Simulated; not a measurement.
ZrTi: do energies and stresses tell the same story?

Computed with an electronic-structure code, DFT PBE, scalar-relativistic, plane waves, PAW.

Settings: cutoff 420 eV, Γ-centred mesh 15×15×8 on the computed 2-atom cell, Gaussian smearing of 0.10 eV; no spin polarisation.

Relaxed cell: P-6m2, a = 3.105 Å, b = 3.105 Å, c = 4.907 Å, α = 90.00°, β = 90.00°, γ = 120.00°, 2 atoms in the primitive cell. Whether it is the stable form of this composition wasn't checked.

Energies at zero smearing and pressures from the stress tensor, at volumes with shape and atoms relaxed:
```
V (Å³/atom) E − E(first) (meV/atom) P (GPa)
     18.032                     0.00    15.54
     18.647                   -50.41    10.84
     19.262                   -83.88     6.73
     19.877                  -102.57     3.14
     20.491                  -108.37     0.00
     21.106                  -102.90    -2.75
     21.721                   -87.55    -5.16
     22.541                   -53.81    -7.91
```

Check P = −dE/dV between neighbouring volumes, and get the bulk modulus from the pressures alone.

With 1 eV/Å³ = 160.2 GPa:
```json
{"middle V (Å³/atom)": "18.340", "−ΔE/ΔV (GPa)": "13.139", "mean P (GPa)": "13.192"}
{"middle V (Å³/atom)": "18.955", "−ΔE/ΔV (GPa)": "8.722", "mean P (GPa)": "8.785"}
{"middle V (Å³/atom)": "19.569", "−ΔE/ΔV (GPa)": "4.871", "mean P (GPa)": "4.937"}
{"middle V (Å³/atom)": "20.184", "−ΔE/ΔV (GPa)": "1.512", "mean P (GPa)": "1.573"}
{"middle V (Å³/atom)": "20.799", "−ΔE/ΔV (GPa)": "-1.425", "mean P (GPa)": "-1.371"}
{"middle V (Å³/atom)": "21.413", "−ΔE/ΔV (GPa)": "-4.000", "mean P (GPa)": "-3.951"}
{"middle V (Å³/atom)": "22.131", "−ΔE/ΔV (GPa)": "-6.596", "mean P (GPa)": "-6.532"}
```

The two differ by 0.07 GPa at most. The mean of two end pressures misses the average over a step by about ΔV² P″/12, up to 0.05 GPa here; with that taken off 0.03 GPa remains. The stress is the derivative of the free energy, not of the energy at zero smearing, and with free energies 0.01 GPa remains. Around V = 20.491 Å³/atom, the two neighbours give B = −V ΔP/ΔV = 20.491 × 5.89 / 1.229 = 98.1 GPa, against B0 = 97.9 GPa from the Birch–Murnaghan fit of the energies.

Wall-clock times with 2 atoms in the input, where recorded: PBE fixed-volume relaxation (6 runs), 23 to 28 s each; PBE single point, 27 s; PBE cell relaxation, 40 s. They ran on one thread (processor not recorded). This isn't a like-for-like benchmark. The program was a development build.
